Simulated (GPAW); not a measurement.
Crystal: MnAu.

```xyz
2
Lattice="3.1887 0.0000 0.0000 0.0000 3.1887 0.0000 0.0000 0.0000 3.3099" Properties=species:S:1:pos:R:3 pbc="T T T"
Au    0.0000    0.0000    0.0000
Mn    1.5944    1.5944    1.6549
```

The cell comes from a database or a generator and needn't be the stable form of this composition.

Base run:

```yaml
Program: GPAW 26.7.0
Functional: PBEsol
Potentials_or_basis: PAW data sets generated in the run's folder for this functional
Cutoff: 600 eV
Basis: pw
k_mesh: 8 × 8 × 8
Occupations: fermi-dirac, width 0.05 eV
Spin: collinear spin, ferromagnetic start
Starting_moments: "[0.0, 4.0] μB"
```

Its results: pressure -7.0 GPa; net moment 4.08 μB per cell; site moments Au +0.06; Mn +3.79 μB.

Question: The run is repeated on the same cell with these changes: k mesh from 8 × 8 × 8 to 7 × 7 × 7. What comes out?

Answer: Pressure -6.1 GPa; net moment 4.27 μB per cell; site moments Au +0.11; Mn +3.89 μB.

Caveats: with these Cu and Au data sets, volumes or pressures lay over 1.5 % or 2 GPa off other programs in two to four cells of ten.

Not every run made on this cell is shown here.

Wall-clock times with 2 atoms in the input: PBEsol band structure, 68 s on one thread of Arm Neoverse V2; PBEsol single point, 2.2 min on one thread of AMD EPYC 7571. This isn't a like-for-like benchmark. The hosts were shared, so the times are rough.
